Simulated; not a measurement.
## Why doesn't this NiS₂ calculation finish?

The cell (12 atoms) is NiS₂ as an experimental structure (space group Pa-3). Source: COD entry 1544739; it may be a high-temperature, high-pressure or metastable form.

Theory: DFT, PBE, PAW, plane waves, scalar-relativistic (development build ahead of 0.2.0).

```yaml
crystal:
  lattice:
    - [5.6196, 0.0, 0.0]
    - [0.0, 5.6196, 0.0]
    - [0.0, 0.0, 5.6196]
  atoms:
    - { symbol: Ni, position: [0.0, 0.0, 0.0], spin: 2.0 }
    - { symbol: Ni, position: [0.5, 0.0, 0.5], spin: 2.0 }
    - { symbol: Ni, position: [0.5, 0.5, 0.0], spin: 2.0 }
    - { symbol: Ni, position: [0.0, 0.5, 0.5], spin: 2.0 }
    - { symbol: S, position: [0.3938, 0.3938, 0.3938] }
    - { symbol: S, position: [0.1062, 0.6062, 0.8938] }
    - { symbol: S, position: [0.8938, 0.1062, 0.6062] }
    - { symbol: S, position: [0.6062, 0.8938, 0.1062] }
    - { symbol: S, position: [0.6062, 0.6062, 0.6062] }
    - { symbol: S, position: [0.8938, 0.3938, 0.1062] }
    - { symbol: S, position: [0.1062, 0.8938, 0.3938] }
    - { symbol: S, position: [0.3938, 0.1062, 0.8938] }
magnetization:
  spin_polarized: true
hamiltonian:
  xc: pbe
  pseudopotentials: { kind: paw }
basis:
  ecutwfc: 420
kpoints:
  mp_grid: { grid: [4, 4, 4] }
scf:
  occupations: { method: gaussian, width: 0.1 }
  lower_state_search: "off"
  algorithm: density_mixing
  max_iter: 100
  mixing: { algorithm: anderson, ndim: 1, beta: 1.0, preconditioner: kerker }
output:
  forces: true
  stress: true
```

The starting density is a sum of atomic densities.

A small moment in a metal is sensitive to the mesh and the smearing. Only one magnetic start was run, with no search, so the state need not be the lowest.

The run was started with:
```sh
dft run input.yaml --threads 2 --pin off --max-ram 5120MiB --backend cpu --events-out ev --progress --plain --runs-dir out
```

It took 8.5 min on 2 threads of Arm Neoverse V1 (shared host), peak memory 0.56 GiB.

```tsv
iteration	Harris–Foulkes energy + 30584 (eV)	largest residual (eV)	M (μB)	absolute moment (μB)
1	0.5641	5.03e+01	2.19	2.29
2	-56.7243	6.63e+02	8.70	8.84
3	-614.7194	1.32e+03	0.34	0.46
4	-1400.9976	3.94e+03	0.53	0.68
5	-2321.0194	4.14e+03	0.11	0.43
6	-2502.4509	4.85e+03	0.13	0.46
10	-2757.9107	5.01e+03	0.08	0.54
19	-2986.7297	5.01e+03	0.01	0.27
28	-2748.6380	5.01e+03	0.20	1.37
37	-3004.8904	5.01e+03	0.00	0.00
46	-2772.2988	5.01e+03	0.00	0.01
55	-3004.9269	5.01e+03	0.00	0.00
64	-2772.2203	5.01e+03	0.00	0.01
73	-3004.9291	5.01e+03	0.00	0.00
82	-2772.2528	5.01e+03	0.00	0.01
91	-3004.8399	5.01e+03	0.00	0.00
96	-2772.2754	5.01e+03	0.00	0.00
97	-3004.9952	5.01e+03	0.00	0.00
98	-2772.2640	5.01e+03	0.00	0.00
99	-3005.2750	5.01e+03	0.00	0.00
100	-2768.0508	5.01e+03	0.00	0.00
```

The run ends with: did not converge after 100 iterations: dr2 = 5.01e3 (threshold 1.00e-7), under the density mixer `anderson` [...]

Problem. What is going wrong, and which changes make it converge?

Solution. The run falls into a cycle of 2 steps and the residual stays around 5e+03 eV: the energy estimate swings by 240 eV, as each step overshoots and the next one undoes it. The setting at fault is “linear mixing, β 1.0, Kerker”: with the default settings (MSR1 mixing, preconditioner Kerker) the same cell converges in 14 iterations, ferromagnetic, site moments Ni1 0.21, Ni2 0.21, Ni3 0.21, Ni4 0.21 μB, total 1.16 μB per cell, no gap on the k-mesh. Simple mixing is stable only while β stays under 2 divided by the largest eigenvalue of the (preconditioned) dielectric matrix; here it overshoots. Changes that cure it: mixing history raised to 8 (27 iterations); a switch to direct minimisation allowed after 20 iterations, with a limit of 100 (59 iterations). Makes the iteration stable but too slow for the limit: β lowered to 0.25 (not converged after 100 iterations). No help: preconditioner removed (cycles, last residual 4e+04 eV).
